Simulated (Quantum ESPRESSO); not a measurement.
A calculation with Quantum ESPRESSO 7.5 of CrTe2 (native input, structure typed inline):

The input pw.in:

```
&CONTROL
  calculation = 'scf'
  prefix = 'pwscf'
  outdir = './tmp'
  pseudo_dir = './pseudo'
  tprnfor = .true.
  tstress = .true.
  disk_io = 'low'
/
&SYSTEM
  ibrav = 0
  celldm(1) = 8
  nat = 3
  ntyp = 2
  ecutwfc = 45
  ecutrho = 360
  nbnd = 23
  occupations = 'smearing'
  smearing = 'fd'
  degauss = 0.00367493
  nspin = 2
  starting_magnetization(1) = 0
  starting_magnetization(2) = 0.2143
/
&ELECTRONS
  conv_thr = 6d-10
  electron_maxstep = 120
  mixing_beta = 0.3
/
ATOMIC_SPECIES
Te   127.6000 te_pbesol_v1.uspp.F.UPF
Cr    51.9961 cr_pbesol_v1.5.uspp.F.UPF
CELL_PARAMETERS alat
  0.9125628217029   0.0000000000000   0.0000000000000
 -0.4562814108632   0.7903025861580   0.0000000000000
  0.0000000000000   0.0000000000000   1.4644322082627
ATOMIC_POSITIONS crystal
Te     0.6666666667    0.3333333333    0.7478754700
Te     0.3333333333    0.6666666667    0.2521245300
Cr     0.0000000000    0.0000000000    0.5000000000
K_POINTS automatic
8 8 5 0 0 0
```

File pp_density.in:

```
&INPUTPP
  prefix = 'pwscf'
  outdir = './tmp'
  filplot = 'density.dat'
  plot_num = 0
/
&PLOT
  nfile = 1
  filepp(1) = 'density.dat'
  iflag = 3
  output_format = 6
  fileout = 'density.cube'
/
```

Contents of pp_potential.in:

```
&INPUTPP
  prefix = 'pwscf'
  outdir = './tmp'
  filplot = 'potential.dat'
  plot_num = 11
/
&PLOT
  nfile = 1
  filepp(1) = 'potential.dat'
  iflag = 3
  output_format = 6
  fileout = 'potential.cube'
/
```

pp_spin.in

```
&INPUTPP
  prefix = 'pwscf'
  outdir = './tmp'
  filplot = 'spin.dat'
  plot_num = 6
/
&PLOT
  nfile = 1
  filepp(1) = 'spin.dat'
  iflag = 3
  output_format = 6
  fileout = 'spin.cube'
/
```

Potentials or basis: GBRV 1.5 PBEsol.

Command:

```bash
$ OMP_NUM_THREADS=1 mpirun -n 2 pw.x -nk 2 -in pw.in > pw.out
$ OMP_NUM_THREADS=1 mpirun -n 1 pp.x -in pp_density.in > pp_density.out
$ OMP_NUM_THREADS=1 mpirun -n 1 pp.x -in pp_potential.in > pp_potential.out
$ OMP_NUM_THREADS=1 mpirun -n 1 pp.x -in pp_spin.in > pp_spin.out
```

The cell is a database's computed one.

Problem. Write the same calculation in another form: ASE script, structure from a POSCAR.

Solution. As run:

The input run.py:

```python
import numpy as np
from ase.calculators.espresso import Espresso, EspressoProfile
from ase.io import read

atoms = read('POSCAR')
atoms.set_initial_magnetic_moments([0.0, 0.0, 3.0])

input_data = {
    'control': {'calculation': 'scf', 'prefix': 'pwscf', 'outdir': './tmp', 'tprnfor': True, 'tstress': True, 'disk_io': 'nowf'},
    'system': {'ecutwfc': 45.0, 'ecutrho': 360.0, 'nbnd': 23, 'occupations': 'smearing', 'smearing': 'fd', 'degauss': 0.00367493, 'nspin': 2},
    'electrons': {'conv_thr': 6e-10, 'electron_maxstep': 120, 'mixing_beta': 0.3},
}
pseudopotentials = {'Te': 'te_pbesol_v1.uspp.F.UPF', 'Cr': 'cr_pbesol_v1.5.uspp.F.UPF'}
profile = EspressoProfile(command='mpirun -n 2 pw.x -nk 2', pseudo_dir='pseudo')
dft = Espresso(profile=profile, input_data=input_data, pseudopotentials=pseudopotentials, kpts=(8, 8, 5), koffset=(0, 0, 0))
atoms.calc = dft

print(f'energy {atoms.get_potential_energy():.8f} eV')
print('forces (eV/A)')
print(np.round(atoms.get_forces(), 6))
print('stress (eV/A^3, Voigt)')
print(np.round(atoms.get_stress(), 8))
print(f'Fermi level {dft.get_fermi_level():.4f} eV')
```

File POSCAR:

```
CrTe2
1.0
    3.8632595901      0.0000000000      0.0000000000
   -1.9316297951      3.3456809465      0.0000000000
    0.0000000000      0.0000000000      6.1995532122
Te Cr
2 1
Direct
    0.6666666667      0.3333333333      0.7478754700
    0.3333333333      0.6666666667      0.2521245300
    0.0000000000      0.0000000000      0.5000000000
```

Potentials or basis: GBRV 1.5 PBEsol.

Run with:

```console
$ OMP_NUM_THREADS=1 python run.py
```

Both were run:

|  | native input, structure typed inline | ASE script, structure from a POSCAR |
| --- | --- | --- |
| Pressure | -3.4 GPa | -3.4 GPa |
| Largest force | 0.151 eV/Å | 0.151 eV/Å |
| Band gap on the k mesh | none (metal or under the smearing width) | none (metal or under the smearing width) |
| Net moment | 2.52 μB per cell | 2.52 μB per cell |
| Absolute moment | 3.48 μB per cell | 3.48 μB per cell |
| Site moments | Te -0.15; Cr +2.76 μB | Te -0.15; Cr +2.76 μB |
| Valence electrons inside the program's atomic spheres | Te 3.15; Cr 12.50 | Te 3.15; Cr 12.50 |

Keys that steer only the numerical path or the files written may differ.

Caveat: this functional lacks dispersion, which binds the layers, so the pressure and a relaxed spacing across them are unreliable; a cell with one magnetic atom can't hold antiferromagnetic order, which such compounds often take.

Timing: of two timed runs behind this (PBEsol single point; inputs of 3 atoms), the shorter took 47 s of wall time and the longer 50 s, on 2 MPI ranks of Arm Neoverse V2. The hosts were shared, so the times are rough.
